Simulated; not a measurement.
# CrSe2: moment against volume

Aim: scale the cell of CrSe2 and follow its moments, with and without spin polarisation. The runs shown use LAPW and crystal datasets. Companion runs by PAW are cited. Its runs: free moments (LAPW); volume scaled by 0.7 (LAPW and crystal datasets); volume scaled by 0.7, no spin polarisation (LAPW); volume scaled by 0.76 (LAPW and crystal datasets); volume scaled by 0.76, no spin polarisation (LAPW); volume scaled by 1.2 (LAPW); volume scaled by 1.2, no spin polarisation (LAPW).

Program: an electronic-structure code. Level of theory: DFT LDA, with the methods named in each step. These are calculated values, not measurements.

## Step 1: Starting point

Symmetry: C2/m, No. 12, monoclinic system. The conventional cell has a = 5.992 Å, b = 3.458 Å, c = 11.776 Å, α = 90.00°, β = 94.65°, γ = 90.00°. Around Cr (site symmetry 2/m) lie 6 Se at 2.49 Å. Se (site symmetry m) is surrounded by 3 Cr at 2.49 Å.

As a file:

```cif
data_structure
_symmetry_space_group_name_H-M 'P 1'
_symmetry_Int_Tables_number 1
_cell_length_a 3.4592
_cell_length_b 3.4592
_cell_length_c 11.7763
_cell_angle_alpha 94.022
_cell_angle_beta 94.022
_cell_angle_gamma 59.973
_cell_volume 121.60
loop_
_atom_site_label
_atom_site_type_symbol
_atom_site_fract_x
_atom_site_fract_y
_atom_site_fract_z
_atom_site_occupancy
Cr1 Cr 0.00000 0.00000 0.00000 1
Se1 Se 0.68673 0.68673 0.12705 1
Se2 Se 0.31327 0.31327 0.87295 1
```

Atoms are numbered in the order of the input: Cr1, Se2, Se3.

## Step 2: Free moments, LAPW

Input file input.yaml:

```yaml
crystal:
  lattice:
    - [2.9961682516, -1.72888699, 0.0]
    - [2.9961682516, 1.72888699, 0.0]
    - [-0.9536958509, 0.0, 11.7376397644]
  atoms:
    - { symbol: Cr, position: [0.0, 0.0, 0.0], spin: 3.0 }
    - { symbol: Se, position: [0.68672526, 0.68672526, 0.12704565] }
    - { symbol: Se, position: [0.31327474, 0.31327474, 0.87295435] }
magnetization:
  spin_polarized: true
kpoints:
  mp_grid: { grid: [11, 11, 3] }
scf:
  occupations: { method: fermi_dirac, width: 0.1 }
  lower_state_search: "off"
hamiltonian:
  xc: lda
  pseudopotentials: { kind: all_electron, lapw: { basis_error: 0.001 } }
output:
  forces: true
  stress: true
  eigenvalues: false
  populations: true
```

Command:

```sh
$ dft run input.yaml --threads 2 --pin off --max-ram 6144MiB --backend cpu --events-out ev --progress --plain --runs-dir out
```

Output (excerpt; [...] marks lines left out):

```text
settings of this run that can trade accuracy for cost: output.eigenvalues: false. Do not mix this run's numbers with those of runs without the same settings; the input reference describes each key
Cr: projections on atomic orbitals take those of the free atom 1s2 2s2 2p6 3s2 3p6 3d5 4s1, of charge +0.00 (hamiltonian.pseudopotentials.projection_atoms)
Se: projections on atomic orbitals take those of the free atom 1s2 2s2 2p6 3s2 3p6 3d10 4s2 4p4, of charge +0.00 (hamiltonian.pseudopotentials.projection_atoms)
LAPW: plane waves up to 8.758 Å⁻¹, error target 1.0e-3 eV per atom; small_component_spin mean_spin; Cr in spheres of 1.257 Å, 14 of its electrons in bands, Dirac shells []; Se in spheres of 1.235 Å, 24 of its electrons in bands, Dirac shells []
[...]
Pseudopotentials: kind: all_electron
Pseudopotential: Cr, LAPW, valence charge 14, Koelling and Harmon's equation, gaussian nucleus
Pseudopotential: Se, LAPW, valence charge 24, Koelling and Harmon's equation, gaussian nucleus
Functional definition: SPW92
[...]
Crystal: 3 atoms, lattice volume = 121.603 Å³
Basis set: ecut = 292.23457089595445 eV, 1385 PW (Γ), exchange–correlation at level 2
Bands: 39, of which v1, the nominal top of the filled ones, is band 31 counted from 1 (30 counted from 0)
Symmetry: 4 space group operations
Space group: C2/m (ITA 12), of the structure as read, at distance tolerance 5.0e-5 Å
[...]
SCF iter  13: F=-160621.968430 eV  HF=-160621.968430 eV  |F-HF|=7.04e-9  |Δ(HF+E_count)|=   8.88e-8  Δρ=6.17e-7 (↑6.17e-7 ↓4.84e-7)  dr2=1.51e-9  dr2_m=2.23e-11  M=2.125 μB ∫|m|=2.857 μB  ethr=1.49e-11  ⟨swp⟩=3.0  Hψ=25100  notcnv=0
[...]
SCF converged after 13 iterations
Magnetization: 2.1251 μB (32.0626 up, 29.9374 down)
Absolute magnetization: 2.8574 μB (∫|ρ↑−ρ↓|)
Spin contamination: 0.1756 ħ² per cell (⟨S²⟩ above its minimum at these occupations)
Per-site moments (μB) at R_I (Å): [(2.3554229077389053, 1.256705503162613), (-0.14586067270339598, 1.2349396981257619), (-0.14586067270339598, 1.2349396981257619)]
Free energy (F): -160621.968430 eV
[...]
E sigma→0 (E₀):  -160621.928731 eV
Entropy (-TS):   -0.079398 eV (-26.466 meV/atom)
Fermi energy:    2.352521 eV
[...]
--- Forces (eV/Å), atoms counted from 1 ---
  atom   1  Cr     0.00000000     0.00000000    -0.00000000
  atom   2  Se     0.00579005     0.00000000    -0.70905911
  atom   3  Se    -0.00579005    -0.00000000     0.70905911
[...]
--- Stress (GPa, compression-positive) ---
       -3.733563       0.000000       0.022765
        0.000000      -3.703161       0.000000
        0.022765       0.000000      -2.784280
  P = ⅓ Tr σ = -3.4070 GPa (-34.070 kbar)
--- Löwdin populations: 3 sites ---
  site symbol       q [e]    m [muB]
     0     Cr     23.4803     2.5101
     1     Se     34.1802    -0.2020
     2     Se     34.1802    -0.2020
  spilling = 0.001732 (of n_electrons = 92.000000)
settings of this run that can trade accuracy for cost: output.eigenvalues: false. Do not mix this run's numbers with those of runs without the same settings; the input reference describes each key
```

Wall time 90 s (2 threads of Intel Xeon Platinum 8488C (Sapphire Rapids), shared host); peak memory 1.4 GiB.

Read from it: total moment 2.13 μB; site moments Cr1 2.36, Se2 -0.15, Se3 -0.15 μB; pressure -3.41 GPa.

## Step 3: Volume scaled by 0.7, LAPW

input.yaml, as its differences from that of step 2:

```diff
@@ -2,5 +2,5 @@
   lattice:
-    - [2.9961682516, -1.72888699, 0.0]
-    - [2.9961682516, 1.72888699, 0.0]
-    - [-0.9536958509, 0.0, 11.7376397644]
+    - [2.6603097805, -1.535085677, 0.0]
+    - [2.6603097805, 1.535085677, 0.0]
+    - [-0.8467903625, 0.0, 10.4218973178]
   atoms:
```

Command:

```sh
$ dft run input.yaml --threads 2 --pin off --max-ram 6144MiB --backend cpu --events-out ev --progress --plain --runs-dir out
```

Output (excerpt; [...] marks lines left out):

```text
settings of this run that can trade accuracy for cost: output.eigenvalues: false. Do not mix this run's numbers with those of runs without the same settings; the input reference describes each key
Cr: projections on atomic orbitals take those of the free atom 1s2 2s2 2p6 3s2 3p6 3d5 4s1, of charge +0.00 (hamiltonian.pseudopotentials.projection_atoms)
Se: projections on atomic orbitals take those of the free atom 1s2 2s2 2p6 3s2 3p6 3d10 4s2 4p4, of charge +0.00 (hamiltonian.pseudopotentials.projection_atoms)
LAPW: plane waves up to 10.116 Å⁻¹, error target 1.0e-3 eV per atom; small_component_spin mean_spin; Cr in spheres of 1.102 Å, 20 of its electrons in bands, Dirac shells []; Se in spheres of 1.110 Å, 24 of its electrons in bands, Dirac shells []
[...]
[... 1 set-up line as earlier in the session ...]
Pseudopotential: Cr, LAPW, valence charge 20, Koelling and Harmon's equation, gaussian nucleus
[... 2 set-up lines as earlier in the session ...]
[...]
WARN: the starting moments were not kept: the SCF closed with an absolute magnetisation of 5.0e-6 μB, where they sum to 3 μB in size (1 site). That is at most 0.1 of that sum. Measured as dr2_m measures the in/out step, that magnetisation stands 6.8e-12 eV from none, at or under the [...]
Per-site moments (μB) at R_I (Å): [(-4.089441162591356e-6, 1.1024882751760052), (2.195237449598153e-7, 1.1098534699810283), (2.195237449598153e-7, 1.1098534699810283)]
Free energy (F): -160620.936309 eV
[...]
E sigma→0 (E₀):  -160620.912242 eV
Entropy (-TS):   -0.048134 eV (-16.045 meV/atom)
Fermi energy:    6.245356 eV
[...]
--- Forces (eV/Å), atoms counted from 1 ---
  atom   1  Cr     0.00000000     0.00000000    -0.00000000
  atom   2  Se     0.01874603     0.00000000     5.15264986
  atom   3  Se    -0.01874603     0.00000000    -5.15264986
[...]
--- Stress (GPa, compression-positive) ---
       17.140451      -0.000000       0.093452
       -0.000000      17.266679       0.000000
        0.093452       0.000000      25.679148
  P = ⅓ Tr σ = 20.0288 GPa (200.288 kbar)
--- Löwdin populations: 3 sites ---
  site symbol       q [e]    m [muB]
     0     Cr     23.9419    -0.0000
     1     Se     33.9244     0.0000
     2     Se     33.9244     0.0000
  spilling = 0.002275 (of n_electrons = 92.000000)
settings of this run that can trade accuracy for cost: output.eigenvalues: false. Do not mix this run's numbers with those of runs without the same settings; the input reference describes each key
```

It took 2.6 min on 2 threads of Intel Xeon Platinum 8488C (Sapphire Rapids), shared host; peak memory 1.6 GiB.

Result: total moment 0.00 μB; site moments Cr1 0.00, Se2 0.00, Se3 0.00 μB; pressure 20.03 GPa.

## Step 4: Volume scaled by 0.7, crystal datasets

input.yaml, as its differences from that of step 3:

```diff
@@ -18,3 +18,3 @@
   xc: lda
-  pseudopotentials: { kind: all_electron, lapw: { basis_error: 0.001 } }
+  pseudopotentials: { kind: all_electron, datasets: crystal }
 output:
@@ -23,2 +23 @@
   eigenvalues: false
-  populations: true
```

Command:

```sh
$ dft run input.yaml --threads 2 --pin off --max-ram 6144MiB --backend cpu --events-out ev --progress --plain --runs-dir out
```

Output (excerpt; [...] marks lines left out):

```text
settings of this run that can trade accuracy for cost: output.eigenvalues: false. Do not mix this run's numbers with those of runs without the same settings; the input reference describes each key
[...]
[... 1 set-up line as earlier in the session ...]
Pseudopotential: Cr, paw, valence charge 14, recommended cutoff 400 eV (normal), Koelling and Harmon's equation, gaussian nucleus
Pseudopotential: Se, paw, valence charge 16, recommended cutoff 400 eV (normal), Koelling and Harmon's equation, gaussian nucleus
[... 1 set-up line as earlier in the session ...]
[...]
Crystal: 3 atoms, lattice volume = 85.122 Å³
Basis set: ecut = 400 eV, 1503 PW (Γ)
Bands: 30, of which v1, the nominal top of the filled ones, is band 23 counted from 1 (22 counted from 0)
[... 1 set-up line as earlier in the session ...]
Space group: C2/m (ITA 12), of the structure as read, at distance tolerance 4.4e-5 Å
Magnetic group: BNS 12.58 (UNI 65), of the structure as read, at distance tolerance 4.4e-5 Å
k-points: 102 of 363
[...]
Starting moments: Σ|m| = 3 μB on 1 of 3 sites
[...]
WARN: the starting moments were not kept: the SCF closed with an absolute magnetisation of 2.9e-5 μB, where they sum to 3 μB in size (1 site). That is at most 0.1 of that sum. Measured as dr2_m measures the in/out step, that magnetisation stands 2.8e-10 eV from none, at or under the [...]
By the cutoff:   a pressure is off by up to 0.006 GPa (1.2 times the spheres' own share and the shells' term, over an atom's volume, and 0.004 GPa: a bound that held against runs at twice the plane waves)
Past the cutoffs: a stress includes 0.0017 GPa for waves and charges beyond them, in addition to the slope of what the spheres take
In the spheres:  the bands' charges fall short by 1.8e-6 e at most (sound up to 1e-3)
Fermi energy:    6.245368 eV
[...]
  The terms above E_closure are by the made datasets' own strengths, without shells solved beside the bands.
--- Forces (eV/Å), atoms counted from 1 ---
  atom   1  Cr     0.00000000     0.00000000    -0.00000000
  atom   2  Se     0.01874933     0.00000000     5.15300908
  atom   3  Se    -0.01874933     0.00000000    -5.15300908
[...]
--- Stress (GPa, compression-positive) ---
       17.138029       0.000000       0.093458
        0.000000      17.264293       0.000000
        0.093458       0.000000      25.678862
  P = ⅓ Tr σ = 20.0271 GPa (200.271 kbar)
settings of this run that can trade accuracy for cost: output.eigenvalues: false. Do not mix this run's numbers with those of runs without the same settings; the input reference describes each key
```

It took 52 s on 2 threads of Intel Xeon Platinum 8488C (Sapphire Rapids), shared host; peak memory 1.6 GiB.

Read from it: total moment 0.00 μB; site moments Cr1 0.00, Se2 0.00, Se3 0.00 μB; pressure 20.03 GPa.

## Step 5: Volume scaled by 0.7, no spin polarisation, LAPW

Input file input.yaml:

```yaml
crystal:
  lattice:
    - [2.6603097805, -1.535085677, 0.0]
    - [2.6603097805, 1.535085677, 0.0]
    - [-0.8467903625, 0.0, 10.4218973178]
  atoms:
    - { symbol: Cr, position: [0.0, 0.0, 0.0] }
    - { symbol: Se, position: [0.68672526, 0.68672526, 0.12704565] }
    - { symbol: Se, position: [0.31327474, 0.31327474, 0.87295435] }
kpoints:
  mp_grid: { grid: [11, 11, 3] }
scf:
  occupations: { method: fermi_dirac, width: 0.1 }
  lower_state_search: "off"
hamiltonian:
  xc: lda
  pseudopotentials: { kind: all_electron, lapw: { basis_error: 0.001 } }
output:
  forces: true
  stress: true
  eigenvalues: false
```

Command:

```sh
$ dft run input.yaml --threads 2 --pin off --max-ram 6144MiB --backend cpu --events-out ev --progress --plain --runs-dir out
```

Output (excerpt; [...] marks lines left out):

```text
settings of this run that can trade accuracy for cost: output.eigenvalues: false. Do not mix this run's numbers with those of runs without the same settings; the input reference describes each key
LAPW: plane waves up to 10.116 Å⁻¹, error target 1.0e-3 eV per atom; small_component_spin mean_spin; Cr in spheres of 1.102 Å, 20 of its electrons in bands, Dirac shells []; Se in spheres of 1.110 Å, 24 of its electrons in bands, Dirac shells []
[...]
[... 4 set-up lines as earlier in the session ...]
[...]
Crystal: 3 atoms, lattice volume = 85.122 Å³
Basis set: ecut = 389.9114675600871 eV, 1453 PW (Γ), exchange–correlation at level 2
[...]
SCF iter   8: F=-160620.936305 eV  HF=-160620.936305 eV  |F-HF|=2.57e-8  |Δ(HF+E_count)|=   7.50e-7  Δρ=7.45e-6  dr2=4.10e-8  ethr=9.91e-10  ⟨swp⟩=3.0  Hψ=12259  notcnv=0
[...]
SCF converged after 8 iterations
Free energy (F): -160620.936305 eV
[...]
E sigma→0 (E₀):  -160620.912236 eV
Entropy (-TS):   -0.048137 eV (-16.046 meV/atom)
Fermi energy:    6.245503 eV
[...]
--- Forces (eV/Å), atoms counted from 1 ---
  atom   1  Cr     0.00000000     0.00000000    -0.00000000
  atom   2  Se     0.01874835     0.00000000     5.15283893
  atom   3  Se    -0.01874835     0.00000000    -5.15283893
[...]
--- Stress (GPa, compression-positive) ---
       17.141142      -0.000000       0.093465
       -0.000000      17.267385       0.000000
        0.093465       0.000000      25.680141
  P = ⅓ Tr σ = 20.0296 GPa (200.296 kbar)
settings of this run that can trade accuracy for cost: output.eigenvalues: false. Do not mix this run's numbers with those of runs without the same settings; the input reference describes each key
```

It took 40 s on 2 threads of Intel Xeon Platinum 8488C (Sapphire Rapids), shared host; peak memory 1.2 GiB.

In short: pressure 20.03 GPa.

## Step 6: Volume scaled by 0.76, LAPW

Input file input.yaml:

```yaml
crystal:
  lattice:
    - [2.7342448023, -1.5777486006, 0.0]
    - [2.7342448023, 1.5777486006, 0.0]
    - [-0.8703242623, 0.0, 10.7115414828]
  atoms:
    - { symbol: Cr, position: [0.0, 0.0, 0.0], spin: 3.0 }
    - { symbol: Se, position: [0.68672526, 0.68672526, 0.12704565] }
    - { symbol: Se, position: [0.31327474, 0.31327474, 0.87295435] }
magnetization:
  spin_polarized: true
kpoints:
  mp_grid: { grid: [11, 11, 3] }
scf:
  occupations: { method: fermi_dirac, width: 0.1 }
  lower_state_search: "off"
hamiltonian:
  xc: lda
  pseudopotentials: { kind: all_electron, lapw: { basis_error: 0.001 } }
output:
  forces: true
  stress: true
  eigenvalues: false
  populations: true
```

Command:

```sh
$ dft run input.yaml --threads 2 --pin off --max-ram 6144MiB --backend cpu --events-out ev --progress --plain --runs-dir out
```

Output (excerpt; [...] marks lines left out):

```text
settings of this run that can trade accuracy for cost: output.eigenvalues: false. Do not mix this run's numbers with those of runs without the same settings; the input reference describes each key
Cr: projections on atomic orbitals take those of the free atom 1s2 2s2 2p6 3s2 3p6 3d5 4s1, of charge +0.00 (hamiltonian.pseudopotentials.projection_atoms)
Se: projections on atomic orbitals take those of the free atom 1s2 2s2 2p6 3s2 3p6 3d10 4s2 4p4, of charge +0.00 (hamiltonian.pseudopotentials.projection_atoms)
LAPW: plane waves up to 9.791 Å⁻¹, error target 1.0e-3 eV per atom; small_component_spin mean_spin; Cr in spheres of 1.136 Å, 14 of its electrons in bands, Dirac shells []; Se in spheres of 1.138 Å, 24 of its electrons in bands, Dirac shells []
[...]
[... 4 set-up lines as earlier in the session ...]
[...]
WARN: the starting moments were not kept: the SCF closed with an absolute magnetisation of 4.8e-6 μB, where they sum to 3 μB in size (1 site). That is at most 0.1 of that sum. Measured as dr2_m measures the in/out step, that magnetisation stands 1.4e-12 eV from none, at or under the [...]
Per-site moments (μB) at R_I (Å): [(1.1541838063067189e-7, 1.1361274835206183), (-1.803415923262719e-7, 1.1376994075694309), (-1.803415923262719e-7, 1.1376994075694309)]
Free energy (F): -160621.615802 eV
[...]
E sigma→0 (E₀):  -160621.586563 eV
Entropy (-TS):   -0.058479 eV (-19.493 meV/atom)
Fermi energy:    5.325167 eV
[...]
--- Forces (eV/Å), atoms counted from 1 ---
  atom   1  Cr     0.00000000     0.00000000     0.00000000
  atom   2  Se     0.01487174     0.00000000     3.25460956
  atom   3  Se    -0.01487174     0.00000000    -3.25460956
[...]
--- Stress (GPa, compression-positive) ---
        7.915980       0.000000       0.070177
        0.000000       8.009097       0.000000
        0.070177       0.000000      15.355930
  P = ⅓ Tr σ = 10.4270 GPa (104.270 kbar)
--- Löwdin populations: 3 sites ---
  site symbol       q [e]    m [muB]
     0     Cr     23.8551     0.0000
     1     Se     33.9756    -0.0000
     2     Se     33.9756    -0.0000
  spilling = 0.002106 (of n_electrons = 92.000000)
settings of this run that can trade accuracy for cost: output.eigenvalues: false. Do not mix this run's numbers with those of runs without the same settings; the input reference describes each key
```

Wall time 2.9 min (2 threads of Intel Xeon Platinum 8488C (Sapphire Rapids), shared host); peak memory 1.5 GiB.

Result: total moment 0.00 μB; site moments Cr1 0.00, Se2 0.00, Se3 0.00 μB; pressure 10.43 GPa.

## Step 7: Volume scaled by 0.76, crystal datasets

input.yaml, as its differences from that of step 6:

```diff
@@ -18,3 +18,3 @@
   xc: lda
-  pseudopotentials: { kind: all_electron, lapw: { basis_error: 0.001 } }
+  pseudopotentials: { kind: all_electron, datasets: crystal }
 output:
@@ -23,2 +23 @@
   eigenvalues: false
-  populations: true
```

Command:

```sh
$ dft run input.yaml --threads 2 --pin off --max-ram 6144MiB --backend cpu --events-out ev --progress --plain --runs-dir out
```

Output (excerpt; [...] marks lines left out):

```text
settings of this run that can trade accuracy for cost: output.eigenvalues: false. Do not mix this run's numbers with those of runs without the same settings; the input reference describes each key
[...]
[... 1 set-up line as earlier in the session ...]
Pseudopotential: Cr, paw, valence charge 14, recommended cutoff 380 eV (normal), Koelling and Harmon's equation, gaussian nucleus
Pseudopotential: Se, paw, valence charge 16, recommended cutoff 380 eV (normal), Koelling and Harmon's equation, gaussian nucleus
[... 1 set-up line as earlier in the session ...]
[...]
Crystal: 3 atoms, lattice volume = 92.418 Å³
Basis set: ecut = 380 eV, 1509 PW (Γ)
Bands: 30, of which v1, the nominal top of the filled ones, is band 23 counted from 1 (22 counted from 0)
[... 1 set-up line as earlier in the session ...]
Space group: C2/m (ITA 12), of the structure as read, at distance tolerance 4.5e-5 Å
Magnetic group: BNS 12.58 (UNI 65), of the structure as read, at distance tolerance 4.5e-5 Å
k-points: 102 of 363
[...]
Starting moments: Σ|m| = 3 μB on 1 of 3 sites
[...]
WARN: the starting moments were not kept: the SCF closed with an absolute magnetisation of 3.4e-5 μB, where they sum to 3 μB in size (1 site). That is at most 0.1 of that sum. Measured as dr2_m measures the in/out step, that magnetisation stands 4.0e-10 eV from none, at or under the [...]
By the cutoff:   a pressure is off by up to 0.006 GPa (1.2 times the spheres' own share and the shells' term, over an atom's volume, and 0.004 GPa: a bound that held against runs at twice the plane waves)
Past the cutoffs: a stress includes 0.0027 GPa for waves and charges beyond them, in addition to the slope of what the spheres take
In the spheres:  the bands' charges fall short by 1.0e-6 e at most (sound up to 1e-3)
Fermi energy:    5.325183 eV
[...]
  The terms above E_closure are by the made datasets' own strengths, without shells solved beside the bands.
--- Forces (eV/Å), atoms counted from 1 ---
  atom   1  Cr     0.00000000     0.00000000     0.00000000
  atom   2  Se     0.01487522     0.00000000     3.25516450
  atom   3  Se    -0.01487522     0.00000000    -3.25516450
[...]
--- Stress (GPa, compression-positive) ---
        7.913513       0.000000       0.070184
        0.000000       8.006637       0.000000
        0.070184       0.000000      15.355745
  P = ⅓ Tr σ = 10.4253 GPa (104.253 kbar)
settings of this run that can trade accuracy for cost: output.eigenvalues: false. Do not mix this run's numbers with those of runs without the same settings; the input reference describes each key
```

Run time: 61 s. Hardware: 2 threads of Intel Xeon Platinum 8488C (Sapphire Rapids), shared host; peak memory 1.6 GiB.

In short: total moment 0.00 μB; site moments Cr1 0.00, Se2 0.00, Se3 0.00 μB; pressure 10.43 GPa.

(Continued in part 2 of 2.)
